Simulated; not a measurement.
**Stiffness of AgI from strained cells**

```yaml
crystal:
  lattice:
    - [0.00000, 3.03350, 3.03350]
    - [3.03350, 0.00000, 3.03350]
    - [3.03350, 3.03350, 0.00000]
  atoms:
    - { symbol: Ag, position: [0.00000, 0.00000, 0.00000] }
    - { symbol: I, position: [0.50000, 0.50000, 0.50000] }
```

Atom numbers follow the list: Ag1, I2.

The cell is COD entry 1509386, as deposited and not checked against the literature; nothing was relaxed.

No spin–orbit coupling, which matters for the heavy atoms here.

Method: DFT, PBE, all-electron LAPW, scalar-relativistic.

Sampling and basis: a Γ-centred 8×8×8 k mesh, Fermi–Dirac smearing of 0.02 eV, basis error target 0.25 meV/atom, no spin polarisation.

The unstrained cell is at 1.76 GPa. Large strains and very small stresses are left out. Each strain is applied once, with fractional coordinates held (clamped ions), and σ below is the change of stress, positive in tension. One finite strain gives stress–strain coefficients at this pressure with an error of the order of the strain times third-order constants, a few per cent for each per cent of strain.

Problem. Estimate the stiffness probed by this change, and the stress that it gives: equal xy, yz and zx engineering shear strains of -1.5 %.

Solution. σxy = -0.15 GPa and γxy = 2εxy = -0.0150, so C44 (clamped ions) = σxy/γxy = 10 GPa.

Time and hardware: of two timed runs behind this (inputs of 2 atoms), the shorter took 18 s of wall time and the longer 27 s, on one thread of Arm Neoverse V1 (where recorded). Launch command of the longer: `dft run input.yaml --threads 1 --pin off --max-ram 2048MiB --backend cpu --events-out ev --progress --plain --runs-dir out`. Some hosts were shared, and the program was a development build.
